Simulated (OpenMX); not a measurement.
# GaN (P6_3mc) in OpenMX: a series of runs

One crystal, GaN, is run at these levels: LDA; tasks: band structure, single point, equation of state.

All numbers are computed with OpenMX 3.8.5; they aren't measurements. Logs are shortened: lines on timing, memory, paths and dates and some standing lists are left out, and cuts for length are marked.

**Experimental background.**

“Studying electronic properties in GaN without electrical contacts using γ-γ vs e−-γ Perturbed Angular Correlations”, 2019, pmc:6823545 quotes, for a bulk crystal of GaN: band gap 3.503 ± 0.005 eV (direct).

The results are compared with them further down.

## 1. The crystal as given

The structure is hexagonal, space group P6_3mc (No. 186). Conventional cell: a = 3.180 Å, b = 3.180 Å, c = 5.166 Å, α = 90.00°, β = 90.00°, γ = 120.00°. Ga (site symmetry 3m) has 4 N at 1.94 to 1.95 Å as nearest neighbours. N (site symmetry 3m) is surrounded by 4 Ga at 1.94 to 1.95 Å.

## 2. Band structure, LDA

File GaN.dat:

```
System.CurrrentDirectory             ./
System.Name                          GaN
DATA.PATH                            ./DFT_DATA13
level.of.stdout                      1
level.of.fileout                     0
Species.Number                       2
<Definition.of.Atomic.Species
  Ga  Ga7.0-s3p2d2           Ga_CA13
  N   N6.0-s2p2d1            N_CA13
Definition.of.Atomic.Species>

Atoms.Number                         4
Atoms.SpeciesAndCoordinates.Unit     FRAC
<Atoms.SpeciesAndCoordinates
    1  Ga    0.6666666667    0.3333333333    0.5000000000   6.500  6.500
    2  Ga    0.3333333333    0.6666666667    0.0000000000   6.500  6.500
    3  N     0.6666666667    0.3333333333    0.8750000000   2.500  2.500
    4  N     0.3333333333    0.6666666667    0.3750000000   2.500  2.500
Atoms.SpeciesAndCoordinates>

Atoms.UnitVectors.Unit               Ang
<Atoms.UnitVectors
     3.1800000000    0.0000000000    0.0000000000
    -1.5900000000    2.7539607840    0.0000000000
     0.0000000000    0.0000000000    5.1660000000
Atoms.UnitVectors>

scf.XcType                           LDA
scf.SpinPolarization                 off
scf.ElectronicTemperature            580.226
scf.energycutoff                     500.0
scf.maxIter                          100
scf.EigenvalueSolver                 band
scf.Kgrid                            11 11 5
scf.Mixing.Type                      rmm-diisk
scf.Init.Mixing.Weight               0.05
scf.Min.Mixing.Weight                0.001
scf.Max.Mixing.Weight                0.3
scf.Mixing.History                   25
scf.Mixing.StartPulay                8
scf.criterion                        1.0e-8
scf.stress.tensor                    on
MD.Type                              nomd
Band.dispersion                      on
Band.Nkpath                          9
<Band.kpath
   11   0.000000  0.000000  0.000000    0.500000  0.000000  0.000000  G M
    7   0.500000  0.000000  0.000000    0.333333  0.333333  0.000000  M K
   13   0.333333  0.333333  0.000000    0.000000  0.000000  0.000000  K G
    6   0.000000  0.000000  0.000000    0.000000  0.000000  0.500000  G A
   11   0.000000  0.000000  0.500000    0.500000  0.000000  0.500000  A L
    7   0.500000  0.000000  0.500000    0.333333  0.333333  0.500000  L H
   13   0.333333  0.333333  0.500000    0.000000  0.000000  0.500000  H A
    6   0.500000  0.000000  0.500000    0.500000  0.000000  0.000000  L M
    6   0.333333  0.333333  0.000000    0.333333  0.333333  0.500000  K H
Band.kpath>
```

Potentials or basis: OpenMX 2013 LDA set, Ga7.0-s3p2d2, N6.0-s2p2d1, grid cutoff 500 Ry.

Command:

```
openmx GaN.dat -nt 1 > GaN.std
```

GaN.out:

```text
Required cutoff energy (Ryd) for 3D-grids = 500.0000
      Used cutoff energy (Ryd) for 3D-grids = 472.2713, 472.2713, 507.4454
  Num. of grids of a-, b-, and c-axes = 36, 36, 70

  Num.Grid1.    36
  Num.Grid2.    36
  Num.Grid3.    70

  Cell_Volume =    305.306310371344 (Bohr^3)
  GridVol     =      0.003365369382 (Bohr^3)
  Cell vectors (bohr) of the grid cell (gtv)
    gtv_a =  0.166925795658,  0.000000000000,  0.000000000000
    gtv_b = -0.083462897829,  0.144561979585,  0.000000000000
    gtv_c =  0.000000000000,  0.000000000000,  0.139461777957
    |gtv_a| =  0.166925795658
    |gtv_b| =  0.166925795656
    |gtv_c| =  0.139461777957

***********************************************************

***********************************************************
                  SCF history at MD= 1
***********************************************************

   SCF=   1  NormRD=  1.000000000000  Uele= -22.598635133200
   SCF=   2  NormRD=  3.277450654394  Uele= -22.558526959070
   SCF=   3  NormRD=  3.242139081446  Uele= -22.556116576268
   SCF=   4  NormRD=  1.657886483895  Uele= -22.458325810540
   SCF=   5  NormRD=  0.748401294395  Uele= -22.422564502962
   SCF=   6  NormRD=  0.485362261920  Uele= -22.427694024301
   SCF=   7  NormRD=  0.351058604836  Uele= -22.437785647961
   SCF=   8  NormRD=  0.250788370278  Uele= -22.443771912008
   SCF=   9  NormRD=  0.025401936639  Uele= -22.445376619713
   SCF=  10  NormRD=  0.004187393798  Uele= -22.439297856328
   SCF=  11  NormRD=  0.000563284803  Uele= -22.437626374182
   SCF=  12  NormRD=  0.000016902842  Uele= -22.437533174263
   SCF=  13  NormRD=  0.000003003137  Uele= -22.437525842454
   SCF=  14  NormRD=  0.000000268257  Uele= -22.437526195323
   SCF=  15  NormRD=  0.000000010224  Uele= -22.437526455789
   SCF=  16  NormRD=  0.000000001382  Uele= -22.437526463563

***********************************************************
        Total energy (Hartree) at MD = 1
***********************************************************

  Uele.        -22.437526463563

  Ukin.        188.466431963386
  UH0.       -2457.040952579399
  UH1.           0.062652076637
  Una.         -51.189294501833
  Unl.        -124.517313903214
  Uxc0.        -18.335710632804
  Uxc1.        -18.335710632804
  Ucore.      2306.927204677047
  Uhub.          0.000000000000
  Ucs.           0.000000000000
  Uzs.           0.000000000000
  Uzo.           0.000000000000
  Uef.           0.000000000000
  UvdW           0.000000000000
  Utot.       -173.962693532984

  Note:
[... 19 lines left out ...]
  (see also PRB 72, 045121(2005) for the energy contributions)

  Chemical potential (Hartree)      -0.203857421875

***********************************************************
           Eigenvalues (Hartree) of SCF KS-eq.
***********************************************************

   Chemical Potential (Hatree) =  -0.20385742187500
   Number of States            =  36.00000000000002
   Eigenvalues
              Up-spin           Down-spin

   kloop=0
   k1=  -0.45454 k2=  -0.45455 k3=  -0.40000

    1   -0.80407253155059  -0.80407253155059
    2   -0.80255841049523  -0.80255841049523
    3   -0.75280219178267  -0.75280219178267
    4   -0.75151142254153  -0.75151142254153
    5   -0.74959055543050  -0.74959055543050
    6   -0.74716251033938  -0.74716251033938
[... 45 lines left out ...]
   23    0.12285947685750   0.12285947685750
   24    0.13500272536706   0.13500272536706
   [... 40 higher levels ...]

   [... 300 further k-points ...]

   kloop=302
   k1=   0.00000 k2=  -0.00000 k3=   0.00000

    1   -0.83924924232717  -0.83924924232717
    2   -0.80698713802092  -0.80698713802092
    3   -0.75529229127355  -0.75529229127355
    4   -0.75465902653430  -0.75465902653430
    5   -0.75465902600863  -0.75465902600863
    6   -0.75221104079837  -0.75221104079837
[... 16 lines left out ...]
   23    0.10852376338737   0.10852376338737
   24    0.14837982731436   0.14837982731436
   [... 40 higher levels ...]

***********************************************************
                   Mulliken populations
***********************************************************

  Total spin moment (muB)   0.000000000

                    Up spin      Down spin     Sum           Diff
      1   Ga      6.130184572  6.130184572  12.260369144   0.000000000
      2   Ga      6.130184572  6.130184572  12.260369144   0.000000000
      3    N      2.869815428  2.869815428   5.739630856   0.000000000
      4    N      2.869815428  2.869815428   5.739630856   0.000000000

 Sum of MulP: up   =    18.00000 down          =    18.00000
              total=    36.00000 ideal(neutral)=    36.00000

  Decomposed Mulliken populations

    1   Ga          Up spin      Down spin     Sum           Diff
            multiple
  s           0    0.526740944  0.526740944   1.053481888   0.000000000
   sum over m      0.526740944  0.526740944   1.053481888   0.000000000
  s           1    0.013155549  0.013155549   0.026311099   0.000000000
   sum over m      0.013155549  0.013155549   0.026311099   0.000000000
  s           2   -0.007932582 -0.007932582  -0.015865164   0.000000000
   sum over m     -0.007932582 -0.007932582  -0.015865164   0.000000000
   sum over m+mul  0.531963911  0.531963911   1.063927822   0.000000000
  px          0    0.209897271  0.209897271   0.419794542   0.000000000
  py          0    0.209897713  0.209897713   0.419795427   0.000000000
  pz          0    0.203819910  0.203819910   0.407639819   0.000000000
   sum over m      0.623614894  0.623614894   1.247229788   0.000000000
  px          1    0.012344350  0.012344350   0.024688700   0.000000000
  py          1    0.012344247  0.012344247   0.024688493   0.000000000
  pz          1    0.010190255  0.010190255   0.020380510   0.000000000
   sum over m      0.034878851  0.034878851   0.069757702   0.000000000
   sum over m+mul  0.658493745  0.658493745   1.316987490   0.000000000
  d3z^2-r^2   0    0.996258848  0.996258848   1.992517697   0.000000000
  dx^2-y^2    0    0.997596587  0.997596587   1.995193173   0.000000000
  dxy         0    0.997596594  0.997596594   1.995193188   0.000000000
[... 74 lines left out ...]
  px          0    0.690159795  0.690159795   1.380319590   0.000000000
  py          0    0.690159294  0.690159294   1.380318587   0.000000000
  pz          0    0.689227957  0.689227957   1.378455914   0.000000000
   sum over m      2.069547046  2.069547046   4.139094091   0.000000000
  px          1   -0.006762937 -0.006762937  -0.013525874   0.000000000
  py          1   -0.006762965 -0.006762965  -0.013525929   0.000000000
  pz          1   -0.008265069 -0.008265069  -0.016530137   0.000000000
   sum over m     -0.021790970 -0.021790970  -0.043581941   0.000000000
   sum over m+mul  2.047756075  2.047756075   4.095512150   0.000000000
  d3z^2-r^2   0    0.003043676  0.003043676   0.006087352   0.000000000
  dx^2-y^2    0    0.002922444  0.002922444   0.005844887   0.000000000
  dxy         0    0.002922441  0.002922441   0.005844882   0.000000000
  dxz         0    0.002756280  0.002756280   0.005512559   0.000000000
  dyz         0    0.002756287  0.002756287   0.005512573   0.000000000
   sum over m      0.014401127  0.014401127   0.028802254   0.000000000
   sum over m+mul  0.014401127  0.014401127   0.028802254   0.000000000

***********************************************************
       xyz-coordinates (Ang) and forces (Hartree/Bohr)
***********************************************************

<coordinates.forces
  4
    1    Ga     1.59000   0.91799   2.58300  -0.000000029096 -0.000329483219 -0.002166582318
    2    Ga    -0.00000   1.83597   0.00000   0.000000027799  0.000329484296 -0.002166582310
    3     N     1.59000   0.91799   4.52025   0.000000004685  0.000208102073  0.002189978572
    4     N    -0.00000   1.83597   1.93725  -0.000000003386 -0.000208103151  0.002189978572
coordinates.forces>

***********************************************************
       Fractional coordinates of the final structure
***********************************************************

     1     Ga     0.66666666670000   0.33333333330000   0.50000000000000
     2     Ga     0.33333333330000   0.66666666670000   0.00000000000000
     3      N     0.66666666670000   0.33333333330000   0.87500000000000
     4      N     0.33333333330000   0.66666666670000   0.37500000000000
```

Wall time 3.9 min (1 thread of AMD EPYC 7R43 (Zen 3), shared host); peak memory 1.1 GiB.

What came out:

| Item | Value |
| --- | --- |
| Free energy | -4733.7660 eV |
| Pressure | -1.7 GPa |
| Largest force | 0.113 eV/Å |
| Band gap on the k mesh | 2.43 eV, direct |
| Band gap along the path | 2.43 eV, direct |
| Mulliken charges | Ga +0.74; N -0.74 e |

Forces in eV/Å, atoms in the order of the input:
```
Ga   0.000 -0.017 -0.111
Ga   0.000  0.017 -0.111
N    0.000  0.011  0.113
N    0.000 -0.011  0.113
```

Levels at the corners of the path, in eV from the valence-band top:
```csv
point,band 15,band 16,band 17,band 18,band 19,band 20,band 21,band 22
Γ,-1.11,-0.03,0.00,0.00,2.43,4.74,9.37,9.76
M,-4.40,-2.88,-2.37,-1.04,5.00,5.85,6.34,9.00
K,-5.49,-3.15,-3.15,-2.79,5.06,8.18,8.18,8.51
Γ,-1.11,-0.03,0.00,0.00,2.43,4.74,9.37,9.76
A,-0.58,-0.58,-0.58,-0.58,4.66,4.66,8.59,8.59
L,-2.04,-2.04,-2.01,-2.01,4.46,4.46,8.04,8.04
H,-4.35,-4.35,-1.58,-1.58,6.73,6.73,7.39,7.39
A|L,-0.58,-0.58,-0.58,-0.58,4.66,4.66,8.59,8.59
M|K,-4.40,-2.88,-2.37,-1.04,5.00,5.85,6.34,9.00
H,-4.35,-4.35,-1.58,-1.58,6.73,6.73,7.39,7.39
```

Caveat: Mulliken charges move with the basis; the basis of atomic orbitals isn't converged, which shifts pressures, moduli and gaps.

(Part 1 of 2 ends here.)
